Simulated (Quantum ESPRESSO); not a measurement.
Ge2Mo:

```
CELL_PARAMETERS angstrom
-1.66010 1.66010 4.09319
1.66010 -1.66010 4.09319
1.66010 1.66010 -4.09319
ATOMIC_POSITIONS crystal
Mo 0.00000 0.00000 0.00000
Ge 0.33833 0.33833 0.00000
Ge 0.66167 0.66167 0.00000
```

The cell comes from a database or a generator and needn't be the stable form of this composition.

| Property | Result |
| --- | --- |
| Program | Quantum ESPRESSO 7.5 |
| Task | single point |
| Functional | PBE |
| Potentials or basis | SSSP 1.3 efficiency PBE |
| Cutoff | 816 eV |
| Density cutoff | 5987 eV |
| k mesh | 11 × 11 × 11 |
| Occupations | fermi-dirac, width 0.05 eV |
| Spin | no spin polarisation |

On this cell: pressure 3.6 GPa; largest force 0.099 eV/Å; band gap on the k mesh none (metal or under the smearing width).

The same run follows on a disturbed copy (atoms moved at random, drawn with an rms of 0.05 Å):

```
Mo Ge
1.0
    -1.66010    1.66010    4.09319
     1.66010   -1.66010    4.09319
     1.66010    1.66010   -4.09319
Mo Ge
1 2
Direct
  0.01634 0.99462 0.00767
  0.33169 0.32600 0.98236
  0.66364 0.66549 0.00999
```

Q: What changes?

A: The energy (extrapolated to zero smearing) moves by +8.7 meV/atom; pressure 4.1 GPa; largest force 0.477 eV/Å; band gap on the k mesh none (metal or under the smearing width).

Forces in eV/Å, atoms in the order of the input:
```
Mo   0.128 -0.387 -0.211
Ge   0.222  0.334 -0.109
Ge  -0.350  0.053  0.320
```

Stress tensor (GPa, compression positive):
```
 3.30  0.01 -0.19
 0.01  3.26  0.07
-0.19  0.07  5.66
```

Time and hardware: of two timed runs behind this (PBE single point; inputs of 3 atoms), the shorter took 3.9 min of wall time and the longer 20 min, on 2 MPI ranks of Arm Neoverse N1. Launch command: `OMP_NUM_THREADS=1 mpirun -n 2 pw.x -nk 2 -in pw.in > pw.out`. The hosts were shared with other jobs.
